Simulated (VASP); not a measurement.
Crystal: SnAu (Yuanjiangite).

```
Sn Au
1.0
     4.32830    0.00000    0.00000
    -2.16415    3.74841    0.00000
     0.00000    0.00000    5.56301
Sn Au
2 2
Direct
  0.33333 0.66667 0.25000
  0.66667 0.33333 0.75000
  0.00000 0.00000 0.00000
  0.00000 0.00000 0.50000
```

Base run:

| Property | Result |
| --- | --- |
| Program | VASP 6.6.1 |
| Functional | r2SCAN |
| Potentials or basis | VASP PAW PBE potentials, release 64 (Sn_d, Au) |
| Cutoff | 520 eV |
| k mesh | 12 × 12 × 7 |
| Occupations | methfessel-paxton, width 0.1 eV |
| Spin | no spin polarisation |

Its results: pressure 1.9 GPa.

Problem. After a change of settings the same cell gave: pressure -2.3 GPa. Which change was it?
A. functional from r2SCAN to PBE; spin from no spin polarisation to spin-orbit coupling, no magnetisation
B. functional from r2SCAN to LDA; potentials or basis from VASP PAW PBE potentials, release 64 (Sn_d, Au) to VASP PAW LDA potentials, release 64 (Sn_d, Au)
C. functional from r2SCAN to PBE

Solution. B.

Caveats: the PAW data sets were made with another functional, which shifts forces and pressure a little (some runs).

Timing: 5 timed runs behind this (inputs of 4 atoms) needed 52 s to 4.9 min of wall time each (median 73 s), on 4 MPI ranks of Intel Xeon 6975P-C (Granite Rapids). For example: LDA band structure, 52 s; PBE band structure with spin-orbit coupling, 4.9 min. This isn't a like-for-like benchmark. The hosts were shared, so the times are rough.
